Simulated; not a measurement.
**What moves the field gradients of Cu2O with fluorine replacing O?**

Cell of run 1: a supercell of Cu2O (cuprite type, Pn-3m) built from a COD entry (the entry's cell lengths or inner coordinates differ somewhat from later room-temperature determinations), with all atoms left at the host's positions.

```
Cu F O
1.0
    -4.26000    4.26000    4.26000
     4.26000   -4.26000    4.26000
     4.26000    4.26000   -4.26000
Cu F O
16 1 7
Direct
  0.25000 0.25000 0.25000
  0.75000 0.75000 0.25000
  0.75000 0.25000 0.75000
  0.25000 0.75000 0.75000
  0.75000 0.50000 0.50000
  0.25000 0.00000 0.50000
  0.25000 0.50000 0.00000
  0.75000 0.00000 0.00000
  0.50000 0.50000 0.75000
  0.00000 0.00000 0.75000
  0.00000 0.50000 0.25000
  0.50000 0.00000 0.25000
  0.50000 0.75000 0.50000
  0.00000 0.25000 0.50000
  0.00000 0.75000 0.00000
  0.50000 0.25000 0.00000
  0.00000 0.00000 0.00000
  0.50000 0.50000 0.00000
  0.50000 0.00000 0.50000
  0.00000 0.50000 0.50000
  0.50000 0.50000 0.50000
  0.00000 0.00000 0.50000
  0.00000 0.50000 0.00000
  0.50000 0.00000 0.00000
```

Atoms are numbered from 1 in the order listed; like atoms form one site, named after its first atom.

Relaxed positions (PBE, cell held):

```
CELL_PARAMETERS angstrom
-4.26000 4.26000 4.26000
4.26000 -4.26000 4.26000
4.26000 4.26000 -4.26000
ATOMIC_POSITIONS crystal
Cu 0.26773 0.26773 0.26773
Cu 0.75412 0.75412 0.23120
Cu 0.75412 0.23120 0.75412
Cu 0.23120 0.75412 0.75412
Cu 0.76880 0.52292 0.52292
Cu 0.24588 0.00000 0.47708
Cu 0.24588 0.47708 0.00000
Cu 0.73227 0.00000 0.00000
Cu 0.52292 0.52292 0.76880
Cu 0.00000 0.00000 0.73227
Cu 0.00000 0.47708 0.24588
Cu 0.47708 0.00000 0.24588
Cu 0.52292 0.76880 0.52292
Cu 0.00000 0.24588 0.47708
Cu 0.00000 0.73227 0.00000
Cu 0.47708 0.24588 0.00000
F 0.00000 0.00000 0.00000
O 0.50000 0.50000 0.00000
O 0.50000 0.00000 0.50000
O 0.00000 0.50000 0.50000
O 0.51897 0.51897 0.51897
O 0.00000 0.00000 0.48103
O 0.00000 0.48103 0.00000
O 0.48103 0.00000 0.00000
```

All runs are DFT with the program (plane waves and PAW, scalar-relativistic unless spin–orbit coupling is named, Γ-centred meshes, Fermi–Dirac smearing where given) in this cell. Start moments of run 1 as typed (μB): 1 on each F, none on the rest.

Run 1: PBE, with a start moment, atoms at the host's positions; 420 eV, 3×3×3 k-points, smearing 0.01 eV.
Run 2: PBE, with a start moment, atoms relaxed; 420 eV, 3×3×3 k-points, smearing 0.01 eV.
Run 3: r2SCAN, with a start moment, at the relaxed atoms; 500 eV, 3×3×3 k-points, smearing 0.01 eV.

```tsv
run	Cu1 V_zz (η)	Cu2 V_zz (η)	O18 V_zz (η)	O21 V_zz (η)
1	-4.39 (0.00)	-5.82 (0.06)	0.35 (0.00)	0.58 (0.00)
```

The results of the other runs, out of order. V_zz in 10²¹ V/m²; 4 of the 5 sets of like atoms are followed.

| result | Cu1 V_zz (η) | Cu2 V_zz (η) | O18 V_zz (η) | O21 V_zz (η) |
| --- | --- | --- | --- | --- |
| A | -3.71 (0.00) | -5.92 (0.03) | 3.27 (0.00) | 0.97 (0.00) |
| B | -5.60 (0.00) | -8.40 (0.01) | 3.23 (0.00) | 0.97 (0.00) |

**Question.** Which result belongs to which run?

**Answer.** A is run 2, B is run 3. Taken one at a time, the positions of the atoms (as given or relaxed) move the tensors on these sites by up to 2.92 (largest principal value of the change, on O18), the functional (r2SCAN with its higher cutoff) by 2.48 (Cu2). Without a gap such differences can lie within the error of the k-mesh, so this order isn't firm. The defect's own atom has next to no gradient in any run.

The defect repeats with the cell of 24 atoms, so it feels its images: sites between two images don't show the values beside a lone defect, and zeros or small values of η there can come from the images' arrangement. Cu carries a gradient in the pure host already, so the values there aren't the defect's effect alone. Semilocal functionals underestimate gradients at Cu(I) with two or three neighbours, in Cu₂O by a fifth to nearly a half. The relaxation keeps the site symmetry -43m of the start, so the impurity can't leave its site; a distortion that would localise the partly filled state isn't explored. In run 3 the program didn't check the stability of the electronic state in full, so a lower one may lie near. In runs 1, 2, 3 the start moments die out. In run 1 the atoms aren't at the calculated equilibrium (largest force 1.6 eV/Å). The cell keeps the host's lattice, at a calculated pressure of 6, 7 GPa in runs 1, 2. In runs 1, 2, 3 the defect cell has no gap above 0.1 eV, so the values hang on the smearing and the k-mesh.

Time and hardware: 3 timed runs behind this (inputs of 24 atoms) needed 39 s to 2.2 min of wall time each, on 4 threads of Arm Neoverse V2 or Intel Xeon Platinum 8488C (Sapphire Rapids). Launch command: `dft run input.yaml --threads 4 --pin off --max-ram 8192MiB --backend cpu --events-out ev --progress --plain --runs-dir out`. The machines were shared, so the times are rough. The program was a development build.
